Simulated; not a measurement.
The cell is COD entry 2310893, as deposited and not checked against the literature; nothing was relaxed. The listed cell was then made from it by scaling, straining or moving an atom.

YRh: DFT, LDA, all-electron LAPW, scalar-relativistic. What sets it apart from a plain run of this crystal: functional lda, volume scaled by 1.04.

```yaml
crystal:
  lattice:
    - [3.4518340888, 0.0, 0.0]
    - [0.0, 3.4518340888, 0.0]
    - [0.0, 0.0, 3.4518340888]
  atoms:
    - { symbol: "Y", position: [0.5, 0.5, 0.5] }
    - { symbol: Rh, position: [0.0, 0.0, 0.0] }
kpoints:
  mp_grid: { grid: [11, 11, 11] }
scf:
  occupations: { method: fermi_dirac, width: 0.08 }
hamiltonian:
  xc: lda
  pseudopotentials: { kind: all_electron, lapw: { basis_error: 0.00025 } }
output:
  forces: true
  stress: true
  eigenvalues: true
```

Output (standing set-up lines are left out):

```
LAPW: plane waves up to 7.814 Å⁻¹, error target 2.5e-4 eV per atom; small_component_spin mean_spin; Y in spheres of 1.441 Å, 29 of its electrons in bands, Dirac shells []; Rh in spheres of 1.548 Å, 27 of its electrons in bands, Dirac shells []
Functional definition: SPW92
  exchange = slater_x
  correlation = pw_c
Crystal: 2 atoms, lattice volume = 41.129 Å³
Basis set: ecut = 232.61844371837972 eV, 341 PW (Γ), exchange–correlation at level 2
Space group: Pm-3m (ITA 221), of the structure as read, at distance tolerance 3.5e-5 Å
Functional: x = slater, c = lda
iter 1 solved again at ethr=1.37e-4 eV; its pass at ethr=1.00e-1 eV (dr2=7.70e-2 eV) is discarded
SCF iter   1: F=—  HF=-222081.481959 eV  |F-HF|=—  |Δ(HF+E_count)|=         —  Δρ=1.77e-2  dr2=7.74e-2  ethr=1.37e-4  ⟨swp⟩=2.9  Hψ=12244  notcnv=0
preconditioner: auto → Kerker (q_TF=auto, 2.872 Å⁻¹)  [metal: Δε(μ)=0.169 eV  Ē_g=12.466 eV  σ=0.080 eV  W_gap=0.48  n_scr=18 (ndim 8)  ℏωp=24.6 eV  f_vac=0.000  D(μ)=0.62/eV (n_scr^D=0)]
SCF iter   2: F=—  HF=-222082.300074 eV  |F-HF|=—  |Δ(HF+E_count)|=   8.18e-1  Δρ=4.63e-2  dr2=1.91e0  ethr=1.37e-4  ⟨swp⟩=3.0  Hψ=6400  notcnv=0  recentre
SCF iter   3: F=—  HF=-222081.163010 eV  |F-HF|=—  |Δ(HF+E_count)|=    1.14e0  Δρ=1.50e-2  dr2=1.97e-1  ethr=1.37e-4  ⟨swp⟩=3.0  Hψ=5941  notcnv=0
iter 4 solved again at ethr=1.31e-5 eV; its pass at ethr=1.37e-4 eV (dr2=7.31e-3 eV) is discarded
SCF iter   4: F=—  HF=-222081.104845 eV  |F-HF|=—  |Δ(HF+E_count)|=   5.82e-2  Δρ=5.48e-3  dr2=7.32e-3  ethr=1.31e-5  ⟨swp⟩=2.0  Hψ=9411  notcnv=0
SCF iter   5: F=—  HF=-222081.097529 eV  |F-HF|=—  |Δ(HF+E_count)|=   7.32e-3  Δρ=2.65e-3  dr2=4.41e-3  ethr=1.31e-5  ⟨swp⟩=2.0  Hψ=5609  notcnv=0
SCF iter   6: F=—  HF=-222081.094706 eV  |F-HF|=—  |Δ(HF+E_count)|=         —  Δρ=4.25e-3  dr2=1.76e-2  ethr=7.87e-6  ⟨swp⟩=2.0  Hψ=5552  notcnv=0
the basis was enlarged: its passes take 953.7 KiB over the memory plan, 1 of 1 planned eigensolver slots
SCF iter   7: F=—  HF=-222081.090417 eV  |F-HF|=—  |Δ(HF+E_count)|=   4.29e-3  Δρ=2.12e-3  dr2=4.37e-3  ethr=7.87e-6  ⟨swp⟩=2.0  Hψ=5337  notcnv=0
SCF iter   8: F=—  HF=-222081.089051 eV  |F-HF|=—  |Δ(HF+E_count)|=   1.37e-3  Δρ=5.12e-4  dr2=2.40e-4  ethr=7.80e-6  ⟨swp⟩=2.0  Hψ=4942  notcnv=0
SCF iter   9: F=—  HF=-222081.088985 eV  |F-HF|=—  |Δ(HF+E_count)|=   6.64e-5  Δρ=1.11e-4  dr2=6.15e-6  ethr=4.28e-7  ⟨swp⟩=2.0  Hψ=5726  notcnv=0
SCF iter  10: F=—  HF=-222081.088985 eV  |F-HF|=—  |Δ(HF+E_count)|=   3.08e-7  Δρ=2.50e-5  dr2=3.84e-7  ethr=1.10e-8  ⟨swp⟩=2.0  Hψ=5725  notcnv=0
SCF iter  11: F=-222081.088985 eV  HF=-222081.088985 eV  |F-HF|=3.49e-10  |Δ(HF+E_count)|=   6.05e-8  Δρ=8.12e-6  dr2=2.76e-8  ethr=6.86e-10  ⟨swp⟩=2.0  Hψ=5725  notcnv=0
SCF 1 converged in 11 iterations: F = -222081.088985 eV  dr2 = 2.76e-8
SCF converged after 11 iterations
Free energy (F): -222081.088985 eV
Harris-Foulkes:  -222081.088985 eV  (|F-HF|=3.49e-10)
Internal energy: -222081.073880 eV  (E = F + TS)
E sigma→0 (E₀):  -222081.081433 eV
Entropy (-TS):   -0.015105 eV (-7.552 meV/atom)
Fermi energy:    16.491232 eV
--- Per-component energies (eV) ---
  E_band       = -6567.405076
  E_kinetic    = 230310.839480
  E_xc         = -6536.046627
  E_electrostatic = -445855.866733  (all electrons and nuclei)
  E_smearing   = -0.015105  (= −TS)
  E_closure    = 0.000000  (closes the sum)
  E_atoms      = -222065.694996  (free atoms, spherical and without spin; not in F)
  Σ components = -222081.088985   (vs F -222081.088985, Δ=0.00e0)
  Basis errors (estimates in eV, not in F): energy 5.7e-5 per atom: plane waves 4.5e-5 (2.4e-5 summed), levels above the bands 1.8e-43, relativity 3.5e-9, radial functions 1.1e-5, core shells 3.4e-9; eigenvalues (radial functions only) 4.7e-7; not estimated: angular momenta, meshes, grids; target (lapw.basis_error) 2.5e-4; muffin-tin radii Y 1.441 Å, Rh 1.548 Å
--- Forces (eV/Å), atoms counted from 1 ---
  atom   1  Y     -0.00000000     0.00000000     0.00000000
  atom   2  Rh    -0.00000000     0.00000000     0.00000000
  max |Σ_I F_I| component: 2.85e-29 eV/Å
--- Stress (GPa, compression-positive) ---
       -9.677896       0.000000       0.000000
        0.000000      -9.677896       0.000000
        0.000000       0.000000      -9.677896
  P = ⅓ Tr σ = -9.6779 GPa (-96.779 kbar)
--- Band table (eV; the first three rows and the last of 56) ---
  k-point 0: bands = ["-345.0866", "-279.7283", "-279.7283", "-279.6920", "-279.6920", "-279.6920", "-263.4845", "-263.4845", "-263.4845", "-128.7386", "-128.7386", "-128.7318", "-128.7318", "-128.7318", "-61.2378", "-29.2016", "-29.2016", "-29.2016", "-25.5804", "-5.4451", "-5.4451", "-5.4451", "10.7240", "12.8335", "12.8335", "14.9476", "14.9476", "14.9476", "18.6651", "18.6651", "22.2149", "22.2149", "22.2149", "24.1712"]
  k-point 1: bands = ["-345.0866", "-279.7283", "-279.7283", "-279.6920", "-279.6920", "-279.6920", "-263.4845", "-263.4845", "-263.4845", "-128.7386", "-128.7386", "-128.7318", "-128.7318", "-128.7318", "-61.2377", "-29.2041", "-29.2014", "-29.2014", "-25.5766", "-5.4862", "-5.4428", "-5.4428", "10.8761", "12.8908", "12.9313", "14.9325", "14.9325", "14.9713", "18.5451", "18.7038", "21.5801", "21.5801", "22.1509", "23.7363"]
  k-point 2: bands = ["-345.0866", "-279.7283", "-279.7283", "-279.6920", "-279.6920", "-279.6920", "-263.4845", "-263.4845", "-263.4845", "-128.7386", "-128.7386", "-128.7318", "-128.7318", "-128.7318", "-61.2374", "-29.2109", "-29.2009", "-29.2009", "-25.5666", "-5.5947", "-5.4368", "-5.4368", "11.3127", "13.0553", "13.1962", "14.8950", "14.8950", "15.0363", "18.2151", "18.7288", "20.6037", "20.6037", "21.9797", "22.8838"]
  k-point 55: bands = ["-345.0866", "-279.7283", "-279.7283", "-279.6920", "-279.6920", "-279.6920", "-263.4845", "-263.4845", "-263.4845", "-128.7386", "-128.7386", "-128.7318", "-128.7318", "-128.7318", "-61.2345", "-29.2220", "-29.2219", "-29.2219", "-25.4730", "-5.8076", "-5.8076", "-5.8067", "14.0917", "14.1865", "14.1865", "15.3642", "15.3642", "15.5391", "16.2121", "16.2121", "21.4556", "22.7521", "22.7521", "24.7337"]
```

The run behind this (2 atoms in its input) took 20 s on one thread (processor not recorded). The program was a development build.
